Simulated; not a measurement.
# MnAu (Pm-3m): equation of state

How stiff is MnAu in PBE, and what volume does it want? The cell is scaled to several volumes.

All numbers are computed with an electronic-structure code; they aren't measurements. Logs are shortened: lines on timing, memory, paths and dates and some standing lists are left out, and cuts for length are marked.

## (1) The structure

Symmetry: Pm-3m, No. 221, cubic system. Conventional cell: a = 3.208 Å, b = 3.208 Å, c = 3.208 Å, α = 90.00°, β = 90.00°, γ = 90.00°. Au (site symmetry m-3m) has 8 Mn at 2.78 Å as nearest neighbours. Mn (site symmetry m-3m) is surrounded by 8 Au at 2.78 Å.

The cell comes from a database or a generator and needn't be the stable form of this composition.

## (2) Equation of state, PBE, collinear spin, ferromagnetic start

Potentials or basis: all-electron LAPW, scalar-relativistic.

This step only gathers the single runs of the series.

Results:

| Property | Result |
| --- | --- |
| Equilibrium volume | 16.59 Å³/atom |
| Bulk modulus | 107 GPa |
| Pressure derivative of the bulk modulus | 5.0 (rough: it moves with the points fitted) |

Energy against volume, from the lowest point:
```csv
volume (Å³/atom),energy (meV/atom)
15.513,26.62
15.843,12.11
16.173,3.51
16.503,0.00
16.834,0.97
17.164,5.98
17.494,14.66
```

Spin-orbit coupling is left out, which matters for the levels of Au.

Timing: the PBE equation of state behind this (2 atoms in its input) needed 4.9 min of wall time on 2 threads of Intel Xeon at 2.5 GHz (Skylake/Cascade Lake). The host was shared, so the time is rough. The program was a development build.
